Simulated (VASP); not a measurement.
# ZnCu2: single point with PBEsol

The system is ZnCu2.

```
CELL_PARAMETERS angstrom
2.53758 -0.01160 -0.03506
-1.27883 2.21564 0.01159
-0.08539 -0.01669 6.31011
ATOMIC_POSITIONS crystal
Zn 0.99894 0.00268 0.00943
Cu 0.31543 0.62798 0.66921
Cu 0.66589 0.34889 0.34264
```

The cell comes from a database or a generator and needn't be the stable form of this composition.

The cell isn't the ideal one: all atoms moved at random (sigma 0.04 Å), cell strained at random (1 %).

```
Program             : VASP 6.6.1
Task                : single point
Functional          : PBEsol
Potentials or basis : VASP PAW PBE potentials, release 64 (Zn, Cu)
Cutoff              : 520 eV
k mesh              : 12 × 12 × 6
Occupations         : gaussian, width 0.1 eV
Spin                : no spin polarisation
```

The pressure is 4.0 GPa, the largest force is 0.162 eV/Å and the band gap on the k mesh is none (metal or under the smearing width).

Forces in eV/Å, atoms in the order of the input:
```
Zn  -0.022 -0.045 -0.152
Cu   0.004  0.129  0.015
Cu   0.018 -0.084  0.137
```

Stress tensor (GPa, compression positive):
```
 6.85  1.23  1.25
 1.23  5.48  0.42
 1.25  0.42 -0.27
```

Levels at points of the mesh, in eV from the Fermi level:
| k point | band 13 | band 14 | band 15 | band 16 | band 17 | band 18 | band 19 | band 20 | band 21 | band 22 |
| --- | --- | --- | --- | --- | --- | --- | --- | --- | --- | --- |
| (0.00, 0.00, 0.00) | -3.03 | -2.95 | -2.43 | -2.29 | -2.10 | -1.98 | 6.67 | 7.66 | 20.39 | 20.74 |
| (0.50, 0.00, 0.00) | -2.11 | -1.72 | -1.64 | -0.62 | -0.59 | 0.59 | 3.31 | 4.93 | 5.67 | 11.78 |
| (0.00, 0.50, 0.00) | -2.07 | -1.71 | -1.67 | -0.96 | -0.72 | 0.98 | 3.13 | 4.26 | 5.75 | 11.71 |
| (0.50, 0.50, 0.00) | -2.10 | -1.72 | -1.65 | -0.60 | -0.59 | 0.81 | 2.58 | 4.34 | 6.11 | 11.50 |
| (0.00, 0.00, 0.50) | -2.97 | -2.44 | -2.31 | -2.08 | -2.04 | -1.96 | 2.24 | 15.06 | 15.42 | 20.41 |
| (0.50, 0.00, 0.50) | -2.18 | -1.88 | -1.72 | -1.64 | -0.33 | 0.42 | 2.78 | 7.74 | 8.00 | 8.69 |
| (0.00, 0.50, 0.50) | -2.13 | -1.93 | -1.71 | -1.67 | -0.10 | 0.16 | 2.65 | 7.54 | 7.74 | 7.81 |
| (0.50, 0.50, 0.50) | -2.20 | -2.15 | -1.72 | -1.66 | -0.38 | 0.56 | 2.33 | 7.01 | 7.91 | 8.51 |

Run time: 2.6 min on 1 thread of Intel(R) Xeon(R) 6975P-C (Granite Rapids), on a shared host, peak memory 0.42 GiB.

Caveat: the PAW data sets were made with another functional, which shifts forces and pressure a little.
